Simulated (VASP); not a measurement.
Here is a VASP 6.6.1 calculation.

The input INCAR:

```
ALGO     = Fast           # electronic algorithm
EDIFF    = 1E-7           # SCF threshold, eV
EDIFFG   = -0.005         # ionic threshold
ENCUT    = 600            # plane-wave cutoff, eV
IBRION   = 2              # ionic algorithm
ISIF     = 3              # what is computed and relaxed
ISMEAR   = -1             # smearing method
ISPIN    = 2              # spin polarisation
LASPH    = T              # aspherical terms in the spheres
LCHARG   = F              # write CHGCAR
LMAXMIX  = 4              # l up to which the mixer works
LORBIT   = 11             # projections on sites
LREAL    = F              # projectors in reciprocal space
LWAVE    = F              # write WAVECAR
MAGMOM   = 1 1            # initial moments
NELM     = 100            # most SCF steps
NSW      = 40             # ionic steps
PREC     = Accurate       # precision mode
SIGMA    = 0.05           # smearing width, eV
```

Contents of KPOINTS:

```
k-points
0
Gamma
  8 8 8
```

The input POSCAR:

```
TiNi
1.0
    2.9880661300      0.0000000000      0.0000000000
    0.0000000000      2.9880661300      0.0000000000
    0.0000000000      0.0000000000      2.9880661300
Ni Ti
1 1
Direct
    0.0000000000      0.0000000000      0.0000000000
    0.5000000000      0.5000000000      0.5000000000
```

Potentials or basis: VASP PAW LDA potentials, release 64 (Ni, Ti_sv).

Command:

```bash
$ cat potpaw_LDA.64/Ni/POTCAR potpaw_LDA.64/Ti_sv/POTCAR > POTCAR
$ mpirun -np 1 vasp_std > vasp.out
```

(1) What does it give for the band gap on the k mesh?

(2) What does it give for the relaxed volume?

Answers

(1) none (metal or under the smearing width).

(2) 12.69 Å³/atom.

Run time: the LDA cell relaxation behind this (2 atoms in its input) took 3.9 min on one MPI rank of AMD EPYC 9R45 (Zen 5). The host was shared with other jobs, which can slow a run.
